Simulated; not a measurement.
# NiTe2: the cost of one run

Program: an electronic-structure code. Level of theory: DFT PBE without U, plane waves, PAW. These are calculated values, not measurements.

The COD entry's cell or inner coordinates are ideal or old and differ from later refinements, so a difference from it is no clean test against experiment.

### 1 The starting structure

The structure is trigonal, space group P-3m1 (No. 164). The conventional cell has a = 3.861 Å, b = 3.861 Å, c = 5.297 Å, α = 90.00°, β = 90.00°, γ = 120.00°. Ni (site symmetry -3m) has 6 Te at 2.59 Å as nearest neighbours. Around Te (site symmetry 3m) lie 3 Ni at 2.59 Å.

As a file:

```xyz
3
Lattice="3.8610 0.0000 0.0000 -1.9305 3.3437 0.0000 0.0000 0.0000 5.2970" Properties=species:S:1:pos:R:3 pbc="T T T"
Ni    0.0000    0.0000    0.0000
Te    0.0000    2.2291    1.3242
Te    1.9305    1.1146    3.9727
```

Magnetic order typed: ferromagnetic.

### 2 From atoms, symmetry kept, no search

The input, input.yaml:

```yaml
crystal:
  lattice:
    - [3.86099755, 0.0, 0.0]
    - [-1.93049878, 3.34372196, 0.0]
    - [0.0, 0.0, 5.29699907]
  atoms:
    - { symbol: Ni, position: [0.0, 0.0, 0.0], spin: 4.0 }
    - { symbol: Te, position: [0.3333333333, 0.6666666667, 0.25] }
    - { symbol: Te, position: [0.6666666667, 0.3333333333, 0.75] }
basis:
  ecutwfc: 420
  ecutrho_ratio: 4
kpoints:
  mp_grid: { grid: [6, 6, 4] }
hamiltonian:
  xc: pbe
scf:
  occupations: { method: gaussian, width: 0.05 }
  lower_state_search: "off"
  max_iter: 150
output:
  forces: true
  stress: true
  eigenvalues: true
  populations: true
  hubbard: { sites: [{ site: 0, l: d }] }
magnetization:
  spin_polarized: true
```

The run is started by

```sh
$ dft run input.yaml --threads 2 --pin off --max-ram 3072MiB --backend cpu --events-out ev --progress --plain --runs-dir out
```

What time and memory should one allow on 2 threads of Arm Neoverse N1, shared host?

About 17 s, with a peak of 0.4 GiB.
